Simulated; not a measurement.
## AgI, one cell by several methods

```
CELL_PARAMETERS angstrom
0.00000 3.03350 2.94250
3.03350 0.00000 2.94250
3.03350 3.03350 0.00000
ATOMIC_POSITIONS crystal
Ag 0.00000 0.00000 0.00000
I 0.50000 0.50000 0.50000
```

Atom numbers follow the list: Ag1, I2.

The conventional cell has a = 4.290 Å, b = 4.290 Å, c = 5.885 Å, α = 90.00°, β = 90.00°, γ = 90.00°. Ag (atom 1) has 6 I at 2.94 to 3.03 Å as nearest neighbours. I (atom 2) is surrounded by 6 Ag at 2.94 to 3.03 Å.

The cell is COD entry 1509386, as deposited and not checked against the literature; nothing was relaxed. The listed cell was then made from it by scaling, straining or moving an atom.

Spin–orbit coupling is left out, though it moves levels of the heavy atoms by tenths of an eV or more.

Methods: DFT, PBEsol, PAW with the program's default frozen-core files, scalar-relativistic; DFT, PBEsol, all-electron PAW with datasets made for the crystal, scalar-relativistic; DFT, PBEsol, all-electron LAPW, scalar-relativistic.

For PAW: a Γ-centred 8×8×8 k mesh, Fermi–Dirac smearing of 0.02 eV, cutoff 420 eV, no spin polarisation; the PAW files were made with PBE, and the program remakes their frozen cores for this functional. The crystal-made all-electron datasets (AE datasets) take a cutoff of 240 eV at this cell. LAPW targets a basis error of 0.25 meV/atom. The runs share mesh, smearing and spin set-up. Plane-wave (PAW) pressures include the program's estimate of the Pulay term.

Stress and pressure are positive in compression.

No spin–orbit coupling: at heavy atoms the gradients can be off by tens of per cent for that reason.

| quantity | PAW | AE datasets | LAPW |
| --- | --- | --- | --- |
| pressure (GPa) | -0.37 | -0.36 | -0.36 |
| stress xx (GPa) | -0.76 | -0.75 | -0.75 |
| stress zz (GPa) | 0.42 | 0.43 | 0.43 |
| band gap (eV) | 0.256 | 0.256 | 0.256 |
| field gradient Vzz at Ag1 (10²¹ V/m²) | -1.34 | -1.35 | – |
| field gradient Vzz at I2 (10²¹ V/m²) | 4.44 | 4.45 | – |

Timing: 3 timed runs behind this (inputs of 2 atoms) took 4.8 to 21 s of wall time each, on one thread of Arm Neoverse V2. Launch command: `dft run input.yaml --threads 1 --pin off --max-ram 3072MiB --backend cpu --events-out ev --progress --plain --runs-dir out`. The hosts were shared, so the times are rough. The program was a development build.
